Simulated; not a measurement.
# A short bond in NaCNO

```
Na C N O
1.0
     1.83629    1.06018    5.06487
    -1.83629    1.06018    5.06487
     0.00000   -2.12037    5.06487
Na C N O
1 1 1 1
Cartesian
  0.0000 0.0000 7.6769
  0.0000 0.0000 0.0119
  0.0000 0.0000 14.0125
  0.0000 0.0000 1.2425
```

The cell is Materials Project entry mp-546500, used as a structure alone.

Its shortest bond, of 1.194 Å between atom 2 (C) and the nearest image of atom 3 (N), is scaled by moving both atoms along it, with the cell held and the other atoms too. The force apart is half the difference of the two atoms' forces along the bond; it holds the pull and push of their other neighbours too.

Computed with an electronic-structure code; functional LDA, scalar-relativistic. Settings: a Γ-centred 6×6×6 k mesh, Fermi–Dirac smearing of 0.03 eV, no spin polarisation. Methods: LAPW: all electrons, basis error target 1 meV/atom; PAW: frozen-core files, cutoff 420 eV.

Energies are extrapolated to zero smearing and count from the unscaled cell; pressure is positive in compression; gaps take the mesh and a band path. No temperature or zero-point motion is included.

The PAW files were made under PBE.

```csv
bond (Å),force apart (eV/Å),P LAPW (GPa),ΔE LAPW (eV/atom),P PAW − LAPW (GPa),ΔE PAW − LAPW (meV/atom),force PAW − LAPW (eV/Å)
1.194,-0.21,-4.97,0.000,-0.06,0.0,0.001
1.134,7.01,-0.17,0.048,-0.11,-0.4,-0.074
1.075,17.06,7.18,?,-0.27,-2.7,-0.255
1.015,31.14,17.64,?,-0.54,-8.7,-0.578
```

Question: Give the missing entry: row "1.015", column "ΔE LAPW (eV/atom)".

Answer: 0.577.

Question: What belongs in the row "1.075", column "ΔE LAPW (eV/atom)"?

Answer: 0.223.

Question: How do the Löwdin populations by LAPW change from the unscaled cell to the last row, on the two atoms of the bond?

Answer: C2 2s 0.82 → 0.78, N3 2s 1.48 → 1.36 electrons an atom. These are projections on the shells that the free atoms fill; 0.18 e a cell lies outside them at the start and 0.22 e at the end.

Cost: 8 timed runs behind this (inputs of 4 atoms) took 2.6 to 64 s of wall time each (median 23 s), on one thread of Intel Xeon 6975P-C (Granite Rapids). Launch command: `dft run input.yaml --threads 1 --pin off --max-ram 3072MiB --backend cpu --events-out ev --progress --plain --runs-dir out`. The hosts were shared, and the program was a development build.
